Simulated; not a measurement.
# CdTe under changes of volume

One of the cells (32.922 Å³/atom); the others are scaled copies at fixed shape and fractional positions:

```
Te Cd
1.0
     0.00000    3.20500    3.20500
     3.20500    0.00000    3.20500
     3.20500    3.20500    0.00000
Te Cd
1 1
Direct
  0.75000 0.75000 0.75000
  0.00000 0.00000 0.00000
```

- Program: an electronic-structure code
- Functional: r2SCAN
- Potentials or basis: all-electron LAPW, scalar-relativistic
- Cutoff: 260 eV (chosen from the basis error)
- Basis error allowed: 0.001 eV/atom
- k mesh: 7 × 7 × 7
- Occupations: fermi-dirac, width 0.05 eV
- Spin: no spin polarisation

| volume (Å³/atom) | energy over the lowest point (meV/atom) | pressure (GPa) | gap on the mesh (eV) |
| --- | --- | --- | --- |
| 30.947 | ? | ? | ? |
| 31.605 | 57.75 | 5.7 | 1.53 |
| 32.263 | 37.15 | 4.4 | 1.46 |
| 32.922 | 21.54 | 3.2 | 1.39 |
| 33.580 | 10.45 | 2.2 | 1.33 |
| 34.239 | 3.40 | 1.3 | 1.27 |
| 34.897 | 0.00 | 0.4 | 1.20 |

Q: What does the run at 30.947 Å³/atom give?

A: Energy over the lowest point 83.96 meV/atom; pressure 7.1 GPa; gap on the mesh 1.60 eV.

Worked out: A Birch-Murnaghan fit of order 3 (a polynomial in V^(-2/3)) to the other rows has its minimum at 35.25 Å³/atom, just outside them, with B0 = V·E''(V) = 40 GPa and B' = 4.6. It gives 83.92 meV/atom at 30.947 Å³/atom, against the run's 83.96, and -dE/dV = 7.1 GPa, against 7.1. A straight line through the other rows of the gap, of slope -3.29 eV per unit of ln V (its deformation potential), extrapolates to 1.60 eV, against the run's 1.60.

Energies are extrapolated to zero smearing.

Caveats: spin-orbit coupling is left out, which moves the levels of the heavy elements.

Time and hardware: 7 timed runs behind this (r2SCAN single point; inputs of 2 atoms) needed 34 to 37 s of wall time each (median 36 s), on one thread of Intel Xeon at 2.5 GHz (Skylake/Cascade Lake). Launch command: `dft run input.yaml --threads 1 --pin off --max-ram 3072MiB --backend cpu --events-out ev --progress --plain --runs-dir out`. The hosts were shared, so the times are rough. The program was a development build.
